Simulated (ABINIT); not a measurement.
# MoP (P-6m2) in ABINIT: reference runs

How does MoP come out in PBE? The cell is run as given and disturbed.

Everything below comes from runs of ABINIT 10.8.3 (patched build). Logs are shortened: lines on timing, memory, paths and dates and some standing lists are left out, and cuts for length are marked. The log counts tension as positive stress, the text compression.

## (1) Starting point

The structure is hexagonal, space group P-6m2 (No. 187). Conventional cell: a = 3.223 Å, b = 3.223 Å, c = 3.191 Å, α = 90.00°, β = 90.00°, γ = 120.00°. Around Mo (site symmetry -6m2) lie 6 P at 2.45 Å. P (site symmetry -6m2) is surrounded by 6 Mo at 2.45 Å.

## (2) Single point, PBE

run.abi

```
# Pseudopotentials
pp_dirpath "./"
pseudos "Mo.GGA_PBE-JTH.xml, P.GGA_PBE-JTH.xml"

# Structure
acell 3.223 3.223 3.191 Angstrom
rprim
     1.0000000000     0.0000000000     0.0000000000
    -0.5000000000     0.8660254038     0.0000000000
     0.0000000000     0.0000000000     1.0000000000
ntypat 2
znucl 42 15
natom 2
typat 1 2
xred
     0.0000000000     0.0000000000     0.0000000000
     0.3333333333     0.6666666667     0.5000000000

# Plane-wave basis
ecut 20.0
pawecutdg 40.0

# k points
kptopt 1
ngkpt 10 10 8
nshiftk 1
shiftk 0.0 0.0 0.0

# Exchange and correlation
ixc 11

# Bands and occupations
nband 14
occopt 3
tsmear 0.05 eV

# SCF cycle
nstep 100
tolvrs 1.0e-9

# Output
iomode 3
prtwf 0
prtden 0
prteig 0
prtebands 0
enunit 1
```

Potentials or basis: JTH PAW PBE v2.0.

Launch:

```
$ abinit run.abi > log 2>&1
```

run.abo:

```text
.Version 10.8.3 of ABINIT
 Symmetries : space group P-6 m 2 (#187); Bravais hP (primitive hexag.)
================================================================================
 Values of the parameters that define the memory need of the present run
     intxc =       0    ionmov =       0      iscf =      17    lmnmax =      18
     lnmax =       6     mgfft =      27  mpssoang =       3    mqgrid =    3001
     natom =       2  nloc_mem =       2    nspden =       1   nspinor =       1
    nsppol =       1      nsym =      12    n1xccc =       1    ntypat =       2
    occopt =       3   xclevel =       2
       mpw =         839          nfft =       19683          nkpt =          70
 PAW method is used; the additional fine FFT grid is defined by:
   mgfftf=        36    nfftf =     46656
================================================================================
================================================================================

--------------------------------------------------------------------------------
------------- Echo of variables that govern the present computation ------------
--------------------------------------------------------------------------------
 -outvars: echo values of preprocessed input variables --------
            acell      6.0905873038E+00  6.0905873038E+00  6.0301160678E+00 Bohr
              amu      9.59400000E+01  3.09737620E+01
             ecut      2.00000000E+01 Hartree
           enunit           1
                       outvar_i_n : Printing only first  50 k-points.
              ixc          11
                       outvar_i_n : Printing only first  50 k-points.
         kptrlatt       10    0    0      0   10    0      0    0    8
          kptrlen      4.82409285E+01
            natom           2
            nband          14
            ngfft          27      27      27
          ngfftdg          36      36      36
             nkpt          70
            nstep         100
             nsym          12
           ntypat           2
                       prtocc : prtvol=0, do not print more k-points.
           occopt           3
        pawecutdg      4.00000000E+01 Hartree
         pawxcdev           0
           prtden           0
        prtebands           0
           prteig           0
            prtwf           0
            rprim      1.0000000000E+00  0.0000000000E+00  0.0000000000E+00
                      -5.0000000000E-01  8.6602540380E-01  0.0000000000E+00
                       0.0000000000E+00  0.0000000000E+00  1.0000000000E+00
          spgroup         187
           tolvrs      1.00000000E-09
           tsmear      1.83746611E-03 Hartree
            typat      1  2
           useylm           1
                       outvars : Printing only first  50 k-points.
           xangst      0.0000000000E+00  0.0000000000E+00  0.0000000000E+00
                      -5.9637480139E-17  1.8607999176E+00  1.5955000000E+00
            xcart      0.0000000000E+00  0.0000000000E+00  0.0000000000E+00
                      -1.1269850430E-16  3.5164022194E+00  3.0150580339E+00
             xred      0.0000000000E+00  0.0000000000E+00  0.0000000000E+00
                       3.3333333333E-01  6.6666666667E-01  5.0000000000E-01
            znucl       42.00000   15.00000
[... 128 lines left out ...]
    2       0.000000000000      0.000000000000      0.000000000000

 cartesian coordinates (angstrom) at end:
    1      0.00000000000000     0.00000000000000     0.00000000000000
    2     -0.00000000000000     1.86079991763160     1.59550000000000

 cartesian forces (hartree/bohr) at end:
    1     -0.00000000000000    -0.00000000000000    -0.00000000000000
    2     -0.00000000000000    -0.00000000000000    -0.00000000000000
 frms,max,avg= 0.0000000E+00 0.0000000E+00   0.000E+00  0.000E+00  0.000E+00 h/b

 cartesian forces (eV/Angstrom) at end:
    1     -0.00000000000000    -0.00000000000000    -0.00000000000000
    2     -0.00000000000000    -0.00000000000000    -0.00000000000000
 frms,max,avg= 0.0000000E+00 0.0000000E+00   0.000E+00  0.000E+00  0.000E+00 e/A
 length scales=  6.090587303801  6.090587303801  6.030116067772 bohr
              =  3.223000000000  3.223000000000  3.191000000000 angstroms
 Fermi (or HOMO) energy (eV) =  13.14717   Average Vxc (eV)= -12.24763
 Eigenvalues (   eV  ) for nkpt=  70  k points:
 kpt#   1, nband= 14, wtk=  0.00125, kpt=  0.0000  0.0000  0.0000 (reduced coord)
 -48.05721  -22.20985  -21.99107  -21.99107   -0.78507    8.98287    9.85757    9.85757
  12.43770   13.43382   13.43382   17.28627   17.28627   18.72193
 prteigrs : prtvol=0 or 1, do not print more k-points.

--- !EnergyTerms
iteration_state     : {dtset: 1, }
comment             : Components of total free energy in Hartree
kinetic             :  1.24366945140169E+01
hartree             :  1.38526322283388E+01
xc                  : -6.20107588101304E+00
Ewald energy        : -6.32088257452499E+01
psp_core            :  2.76107467764502E+00
local_psp           : -4.55456905196945E+01
PAW spherical_terms :  1.03440683077290E+01
internal            : -7.55611224182279E+01
'-kT*entropy'       : -1.54967260571658E-04
total_energy        : -7.55612773854884E+01
total_energy_eV     : -2.05612710417623E+03
...

--- !EnergyTermsDC
iteration_state     : {dtset: 1, }
comment             : '"Double-counting" decomposition of free energy'
band_energy         : -5.17221719671358E+00
Ewald energy        : -6.32088257452499E+01
psp_core            :  2.76107467764502E+00
xc_dc               : -1.24919316554441E+01
PAW spherical_terms :  2.55078281466843E+00
internal            : -7.55611171050941E+01
'-kT*entropy'       : -1.54967260571658E-04
total_energy_dc     : -7.55612720723547E+01
total_energy_dc_eV  : -2.05612695959850E+03
...

--- !EnergyTermsWithPAWCore
iteration_state     : {dtset: 1, }
comment             : 'Components of total free energy, including PAW core contributions'
Total energy        : -4.39116889358800E+03
Total energy DC     : -4.39116888827487E+03
Total energy (eV)   : -1.19489792834760E+05
Total energy DC (eV): -1.19489792690182E+05
...

 Cartesian components of stress tensor (hartree/bohr^3)
  sigma(1 1)= -1.01080469E-04  sigma(3 2)=  0.00000000E+00
  sigma(2 2)= -1.01080470E-04  sigma(3 1)=  0.00000000E+00
  sigma(3 3)= -8.38406742E-05  sigma(2 1)=  0.00000000E+00

-Cartesian components of stress tensor (GPa)         [Pressure=  2.8048E+00 GPa]
- sigma(1 1)= -2.97389008E+00  sigma(3 2)=  0.00000000E+00
- sigma(2 2)= -2.97389010E+00  sigma(3 1)=  0.00000000E+00
- sigma(3 3)= -2.46667780E+00  sigma(2 1)=  0.00000000E+00

== END DATASET(S) ==============================================================
================================================================================

 -outvars: echo values of variables after computation  --------
            acell      6.0905873038E+00  6.0905873038E+00  6.0301160678E+00 Bohr
           etotal     -7.5561272072E+01
            fcart     -0.0000000000E+00 -0.0000000000E+00 -0.0000000000E+00
                      -0.0000000000E+00 -0.0000000000E+00 -0.0000000000E+00
            rprim      1.0000000000E+00  0.0000000000E+00  0.0000000000E+00
                      -5.0000000000E-01  8.6602540380E-01  0.0000000000E+00
                       0.0000000000E+00  0.0000000000E+00  1.0000000000E+00
           strten     -1.0108046938E-04 -1.0108046989E-04 -8.3840674233E-05
                       0.0000000000E+00  0.0000000000E+00  0.0000000000E+00
           xangst      0.0000000000E+00  0.0000000000E+00  0.0000000000E+00
                      -5.9637480139E-17  1.8607999176E+00  1.5955000000E+00
             xred      0.0000000000E+00  0.0000000000E+00  0.0000000000E+00
                       3.3333333333E-01  6.6666666667E-01  5.0000000000E-01
 Calculation completed.
```

It took 23 s on 1 thread of Arm Neoverse V2, shared host; peak memory 0.11 GiB.

What came out:

* Free energy: -2056.1270 eV
* Pressure: 2.8 GPa
* Band gap on the k mesh: none (metal or under the smearing width)
* Valence electrons inside the program's atomic spheres: Mo 11.34; P 1.59

Stress tensor (GPa, compression positive):
```
2.97 0.00 0.00
0.00 2.97 0.00
0.00 0.00 2.47
```

Levels at points of the mesh, in eV from the Fermi level:
| k point | band 6 | band 7 | band 8 | band 9 | band 10 | band 11 | band 12 | band 13 | band 14 |
| --- | --- | --- | --- | --- | --- | --- | --- | --- | --- |
| (0.00, 0.00, 0.00) | -4.16 | -3.29 | -3.29 | -0.71 | 0.29 | 0.29 | 4.14 | 4.14 | 5.57 |
| (0.50, 0.00, 0.00) | -7.25 | -3.93 | -3.72 | -1.27 | -0.41 | 1.73 | 2.38 | 4.66 | 6.13 |
| (0.00, 0.00, 0.50) | -7.83 | -2.71 | -2.71 | -1.66 | -1.66 | 1.34 | 2.95 | 2.95 | 7.92 |
| (0.50, 0.00, 0.50) | -6.13 | -5.29 | -4.42 | -1.04 | 1.45 | 1.86 | 3.56 | 5.07 | 6.21 |

## (3) Single point, PBE (atoms moved at random, drawn with an rms of 0.05 Å)

Changes to run.abi since step 2:

```diff
@@ -15,4 +15,7 @@
 xred
-     0.0000000000     0.0000000000     0.0000000000
-     0.3333333333     0.6666666667     0.5000000000
+    -0.0042880000     0.0061000000     0.0014200000
+     0.3225830000     0.6739460000     0.4901150000
+chkprim 0
+chksymtnons 0
+tolsym 1.0e-6
 
@@ -46,2 +49,2 @@
 prtebands 0
-enunit 1
+enunit 2
```

Potentials or basis: JTH PAW PBE v2.0.

Launch:

```
$ abinit run.abi > log 2>&1
```

run.abo:

```text
.Version 10.8.3 of ABINIT
 Symmetries : space group P1 (#  1); Bravais aP (primitive triclinic)
================================================================================
 Values of the parameters that define the memory need of the present run
     intxc =       0    ionmov =       0      iscf =      17    lmnmax =      18
     lnmax =       6     mgfft =      27  mpssoang =       3    mqgrid =    3001
     natom =       2  nloc_mem =       2    nspden =       1   nspinor =       1
    nsppol =       1      nsym =       1    n1xccc =       1    ntypat =       2
    occopt =       3   xclevel =       2
       mpw =         839          nfft =       19683          nkpt =         404
 PAW method is used; the additional fine FFT grid is defined by:
   mgfftf=        36    nfftf =     46656
================================================================================
================================================================================

--------------------------------------------------------------------------------
------------- Echo of variables that govern the present computation ------------
--------------------------------------------------------------------------------
 -outvars: echo values of preprocessed input variables --------
            acell      6.0905873038E+00  6.0905873038E+00  6.0301160678E+00 Bohr
              amu      9.59400000E+01  3.09737620E+01
          chkprim           0
      chksymtnons           0
             ecut      2.00000000E+01 Hartree
           enunit           2
                       outvar_i_n : Printing only first  50 k-points.
              ixc          11
                       outvar_i_n : Printing only first  50 k-points.
         kptrlatt       10    0    0      0   10    0      0    0    8
          kptrlen      4.82409285E+01
            natom           2
            nband          14
            ngfft          27      27      27
          ngfftdg          36      36      36
             nkpt         404
            nstep         100
             nsym           1
           ntypat           2
                       prtocc : prtvol=0, do not print more k-points.
           occopt           3
        pawecutdg      4.00000000E+01 Hartree
         pawxcdev           0
           prtden           0
        prtebands           0
           prteig           0
            prtwf           0
            rprim      1.0000000000E+00  0.0000000000E+00  0.0000000000E+00
                      -5.0000000000E-01  8.6602540380E-01  0.0000000000E+00
                       0.0000000000E+00  0.0000000000E+00  1.0000000000E+00
          spgroup           1
           tolsym      1.00000000E-06
[... 166 lines left out ...]

 Fermi (or HOMO) energy (eV) =  13.14533   Average Vxc (eV)= -12.24682
 Eigenvalues (   eV  ) for nkpt= 404  k points:
 kpt#   1, nband= 14, wtk=  0.00125, kpt=  0.0000  0.0000  0.0000 (reduced coord)
 -48.05599  -22.20871  -21.99977  -21.98193   -0.78422    8.97004    9.82648    9.87677
  12.44998   13.38407   13.48291   17.18949   17.39411   18.72453
 prteigrs : prtvol=0 or 1, do not print more k-points.

--- !EnergyTerms
iteration_state     : {dtset: 1, }
comment             : Components of total free energy in Hartree
kinetic             :  1.24387689730280E+01
hartree             :  1.38587039346330E+01
xc                  : -6.20157069187056E+00
Ewald energy        : -6.32023409725018E+01
psp_core            :  2.76107467764502E+00
local_psp           : -4.55599919225295E+01
PAW spherical_terms :  1.03447154809588E+01
internal            : -7.55606405206370E+01
'-kT*entropy'       : -1.59146176864144E-04
total_energy        : -7.55607996668139E+01
total_energy_eV     : -2.05611410478887E+03
...

--- !EnergyTermsDC
iteration_state     : {dtset: 1, }
comment             : '"Double-counting" decomposition of free energy'
band_energy         : -5.17242034349529E+00
Ewald energy        : -6.32023409725018E+01
psp_core            :  2.76107467764502E+00
xc_dc               : -1.24978712282074E+01
PAW spherical_terms :  2.55092205246596E+00
internal            : -7.55606358140936E+01
'-kT*entropy'       : -1.59146176864144E-04
total_energy_dc     : -7.55607949602704E+01
total_energy_dc_eV  : -2.05611397671729E+03
...

--- !EnergyTermsWithPAWCore
iteration_state     : {dtset: 1, }
comment             : 'Components of total free energy, including PAW core contributions'
Total energy        : -4.39116841586933E+03
Total energy DC     : -4.39116841116278E+03
Total energy (eV)   : -1.19489779835373E+05
Total energy DC (eV): -1.19489779707301E+05
...

 Cartesian components of stress tensor (hartree/bohr^3)
  sigma(1 1)= -1.13314339E-04  sigma(3 2)=  1.33463444E-06
  sigma(2 2)= -1.04039315E-04  sigma(3 1)= -7.60277264E-06
  sigma(3 3)= -9.15254586E-05  sigma(2 1)=  3.28128380E-05

-Cartesian components of stress tensor (GPa)         [Pressure=  3.0292E+00 GPa]
- sigma(1 1)= -3.33382294E+00  sigma(3 2)=  3.92663010E-02
- sigma(2 2)= -3.06094231E+00  sigma(3 1)= -2.23681294E-01
- sigma(3 3)= -2.69277196E+00  sigma(2 1)=  9.65387024E-01

== END DATASET(S) ==============================================================
================================================================================

 -outvars: echo values of variables after computation  --------
            acell      6.0905873038E+00  6.0905873038E+00  6.0301160678E+00 Bohr
           etotal     -7.5560794960E+01
            fcart     -6.4380947914E-03  1.0149368956E-03 -9.8000212705E-03
                       6.4380947914E-03 -1.0149368956E-03  9.8000212705E-03
            rprim      1.0000000000E+00  0.0000000000E+00  0.0000000000E+00
                      -5.0000000000E-01  8.6602540380E-01  0.0000000000E+00
                       0.0000000000E+00  0.0000000000E+00  1.0000000000E+00
           strten     -1.1331433856E-04 -1.0403931459E-04 -9.1525458639E-05
                       1.3346344435E-06 -7.6027726399E-06  3.2812838004E-05
           xangst     -2.3650374000E-02  1.7026319246E-02  4.5312200000E-03
                      -4.6378970000E-02  1.8811179919E+00  1.5639569650E+00
             xred     -4.2880000000E-03  6.1000000000E-03  1.4200000000E-03
                       3.2258300000E-01  6.7394600000E-01  4.9011500000E-01
 Calculation completed.
```

Run time: 1.8 min. Hardware: 1 thread of Arm Neoverse V2, shared host; peak memory 0.25 GiB.

What came out:

```
Free energy                                           : -2056.1140 eV
Pressure                                              : 3.0 GPa
Largest force                                         : 0.605 eV/Å
Band gap on the k mesh                                : none (metal or under the smearing width)
Valence electrons inside the program's atomic spheres : Mo 11.37; P 1.62
```

Forces on the atoms (eV/Å):
```
Mo  -0.331  0.052 -0.504
P    0.331 -0.052  0.504
```

[end of part 1 of 2]
